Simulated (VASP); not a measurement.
GaS: single point with LDA

GaS, a slab with vacuum:

```
S Ga
1.0
     3.58500    0.00000    0.00000
    -1.79250    3.10470    0.00000
     0.00000    0.00000   26.65000
S Ga
2 2
Direct
  0.33333 0.66667 0.41276
  0.33333 0.66667 0.58724
  0.66667 0.33333 0.45347
  0.66667 0.33333 0.54653
```

| Quantity | Value |
| --- | --- |
| Program | VASP 6.6.1 |
| Task | single point |
| Functional | LDA |
| Potentials or basis | VASP PAW LDA potentials, release 64 (S, Ga_d) |
| Cutoff | 750 eV |
| k mesh | 12 × 12 × 1 |
| Occupations | gaussian, width 0.05 eV |
| Spin | no spin polarisation |

* Largest force: 0.276 eV/Å
* Band gap on the k mesh: 2.43 eV, indirect (least direct gap 2.56 eV)
* Ionisation potential of the upper face: 6.43 eV

Forces in eV/Å, atoms in the order of the input:
```
S    0.000  0.000  0.276
S    0.000  0.000 -0.276
Ga   0.000  0.000  0.173
Ga   0.000  0.000 -0.173
```

Levels at points of the mesh, in eV from the valence-band top:
```
           k point  band 17  band 18  band 19  band 20  band 21  band 22
(0.00, 0.00, 0.00)    -0.73    -0.73    -0.12     2.43     3.49     5.34
(0.50, 0.00, 0.00)    -1.94    -1.86    -1.20     2.45     2.61     4.44
```

It took 5.6 min on 1 thread of AMD EPYC 9R45 96-Core Processor (Zen 5), with other jobs on the host, peak memory 0.53 GiB.

A hybrid or GW would open this gap; LDA tends to underestimate it.
